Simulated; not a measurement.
Runs of the program on AlBW. Symmetry: Cmcm, No. 63, orthorhombic system. The conventional cell has a = 3.206 Å, b = 13.917 Å, c = 3.104 Å, α = 90.00°, β = 90.00°, γ = 90.00°. Around W (site symmetry m2m) lie 6 B at 2.36 Å and 4 Al at 2.70 Å. Al (site symmetry m2m) has 1 B at 2.30 Å and 4 Al at 2.63 Å as nearest neighbours. B (site symmetry m2m) has 2 B at 1.83 Å as nearest neighbours. The cell comes from a database or a generator and needn't be the stable form of this composition.

```csv
level,cutoff (eV),gap on the mesh (eV),pressure (GPa),relaxed volume (Å³/atom)
LDA,420,none,0.0,11.25
r2SCAN,500,none,0.0,11.53
RPBE,420,none,0.0,(a)
BLYP,420,none,0.0,12.05
PBEsol,420,none,0.0,(b)
PBE,420,none,0.0,11.72
revPBE,420,none,0.0,11.85
```

Alike in all rows: task relaxation of cell and atoms; potentials or basis built-in PAW; no spin polarisation; cell relaxed; k mesh 9 × 9 × 9; smearing fermi-dirac 0.05 eV.

**Question.** Estimate the missing entries.

**Answer.** (a) 11.89; (b) 11.48.

Caveats: the plane-wave basis is chosen anew once the cell has moved, so the energies of steps on either side of that aren't comparable; the PAW data sets come from PBE, with cores solved anew for the run's functional, which leaves a small shift of forces and pressure (some runs).

A k mesh can miss the band edges, and the runs leave out spin-orbit coupling on W.

A gap of «none» marks a metal or a gap under the smearing width.

Wall time of the runs with 6 atoms in the input: PBEsol cell relaxation, 39 s; revPBE cell relaxation, 39 s; RPBE cell relaxation, 40 s; PBE cell relaxation, 43 s; LDA cell relaxation, 45 s; BLYP cell relaxation, 60 s; r2SCAN cell relaxation, 70 s. They ran on 2 threads of Arm Neoverse V1. Each time covers all that its run computed. The hosts were shared, and the program was a development build.
